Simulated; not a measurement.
Input and command of a calculation (plane waves; scalar-relativistic PAW potentials unless the input names others):

```yaml
crystal:
  lattice:
    - [-3.261939092, 3.261939092, 2.8136378924]
    - [3.261939092, -3.261939092, 2.8136378924]
    - [3.261939092, 3.261939092, -2.8136378924]
  atoms:
    - { symbol: Zr, position: [0.6647778169, 0.1647778169, 0.8295556338] }
    - { symbol: Zr, position: [0.1647778169, 0.3352221831, 0.5] }
    - { symbol: Zr, position: [0.3352221831, 0.8352221831, 0.1704443662] }
    - { symbol: Zr, position: [0.8352221831, 0.6647778169, 0.5] }
    - { symbol: Rh, position: [0.25, 0.25, 0.0] }
    - { symbol: Rh, position: [0.75, 0.75, 0.0] }
basis:
  ecutwfc: 420
kpoints:
  mp_grid: { grid: [10, 10, 10] }
hamiltonian:
  xc: pbe
scf:
  occupations: { method: fermi_dirac, width: 0.3 }
  n_extra_bands: 0
  max_iter: 80
output:
  forces: true
  eigenvalues: true
  stress: true
```

```bash
dft run input.yaml --threads 1 --pin off --max-ram 2560MiB --backend cpu --events-out ev --progress --plain --runs-dir out
```

What will the program do with this input?

The program refuses it, because of too few bands (scf.n_extra_bands: not typed → 0). Also changed, but not at fault: scf.occupations: {"method": "gaussian", "width": 0.1} → {"method": "fermi_dirac", "width": 0.3}. With the sound run's settings it is accepted.

Abridged log:
```
Error: inconsistent input (scf.n_extra_bands, scf.occupations.method): n_bands = 41 leaves no empty band above the 41 bands per channel that the deck's 82 electrons occupy, and the occupations search for the Fermi level (a smearing at a finite width, or tetrahedra): a level found among occupied bands alone can fill a metal as an insulator; raise scf.n_extra_bands until at least 42 bands are solved (omitted, it auto-derives to 56) (see scf.n_extra_bands in the input reference)
```